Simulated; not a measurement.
The system is PtS2.

```
CELL_PARAMETERS angstrom
3.54320 0.00000 0.00000
-1.77160 3.06850 0.00000
0.00000 0.00000 5.03880
ATOMIC_POSITIONS crystal
Pt 0.00000 0.00000 0.00000
S 0.66667 0.33333 0.77300
S 0.33333 0.66667 0.22700
```

```yaml
Program: an electronic-structure code
Task: relaxation of cell and atoms
Functional: PBE
Potentials_or_basis: built-in PAW
Cutoff: "420 eV (not typed: the program's choice for these potentials)"
k_mesh: 9 × 9 × 5
Occupations: fermi-dirac, width 0.05 eV
Spin: no spin polarisation
```

At the start: volume 18.26 Å³/atom.

Where does the relaxation end?

It ends after 18 steps and the volume is 23.99 Å³/atom (+31.4 %); space group P-3m1 (No. 164, to 0.05 Å).

The path:
```csv
step,energy change (eV),largest force (eV/Å),volume (Å³)
1,0.0000,1.2565,54.78
2,-0.1661,0.0658,59.59
3,-0.1766,0.0429,60.76
4,-0.1848,0.0830,63.20
5,-0.1853,0.0256,63.54
6,-0.1856,0.0005,63.61
7,-0.1925,0.0030,63.61
8,-0.1958,0.0027,64.93
9,-0.1994,0.0304,67.47
10,-0.1999,0.0049,68.50
11,-0.1998,0.0114,69.36
12,-0.1998,0.0017,69.23
13,-0.2015,0.0025,69.23
14,-0.2018,0.0024,70.06
15,-0.2018,0.0145,71.70
16,-0.2018,0.0003,71.77
17,-0.2017,0.0003,71.97
18,-0.2022,0.0001,71.97
```

Final structure:
```xyz
3
Lattice="3.5768 0.0000 0.0000 -1.7884 3.0976 0.0000 0.0000 0.0000 6.4956" Properties=species:S:1:pos:R:3 pbc="T T T"
Pt    0.0000    0.0000    0.0000
S     1.7884    1.0325    5.2681
S     0.0000    2.0650    1.2275
```

Caveat: the volume moved by over 15 %; the plane-wave basis is chosen anew once the cell has moved, so the energies of steps on either side of that aren't comparable; this functional lacks dispersion, which binds the layers, so the pressure and a relaxed spacing across them are unreliable, and here the layers came unbound.

The PBE cell relaxation behind this (3 atoms in its input) needed 31 s on 2 threads of Arm Neoverse V1, with a peak memory of 0.37 GiB. Command: `dft run input.yaml --threads 2 --pin off --max-ram 5632MiB --backend cpu --events-out ev --progress --plain --runs-dir out`. The host was shared, so the time is rough. The program was a development build.
